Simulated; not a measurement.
# RbCuO: reading a single point

```
Cu Rb O
1.0
    -4.71507    4.71507    2.87223
     4.71507   -4.71507    2.87223
     4.71507    4.71507   -2.87223
Cu Rb O
4 4 4
Direct
  0.13540 0.13540 0.27080
  0.13540 0.86460 0.00000
  0.86460 0.86460 0.72920
  0.86460 0.13540 0.00000
  0.19230 0.50000 0.69230
  0.50000 0.80770 0.30770
  0.80770 0.50000 0.30770
  0.50000 0.19230 0.69230
  0.00000 0.26970 0.26970
  0.26970 0.00000 0.26970
  0.00000 0.73030 0.73030
  0.73030 0.00000 0.73030
```

The numbers come from plane-wave PAW DFT: PBE, with U_eff = 3.46 eV on Cu d (all-electron-ortho-atomic projectors), no spin polarisation, 420 eV, 5×5×5 Γ-centred k points, fermi-dirac occupations (width 0.1 eV). Nothing was relaxed.

**Stress.** The pressure is 4.5 GPa (compression positive), so with the atoms held at these fractions the cell would first expand; the forces are large, so a full relaxation may end otherwise. The principal stresses 1.8, 5.8, 5.8 GPa differ, so its shape would change too.
**Electronic structure.** The gap is 1.49 eV, direct at the points sampled.
**Band edges.** Within 0.7 eV of the edges, the states project mainly on O p (54 %) and Cu d (38 %) below the gap and on Rb s (55 %) above it.
**Forces.** The largest is on O10 (and as large on other atoms): 1.30 eV/Å, components (0.00, 1.30, 0.00). It makes 135° with the line to a nearest neighbour, Cu1 at 1.80 Å, pointing away from it.

Origin: a database entry at a rescaled volume.

Timing: the run behind this (12 atoms in its input) took 2.4 min on one thread (processor not recorded). The program was a development build.
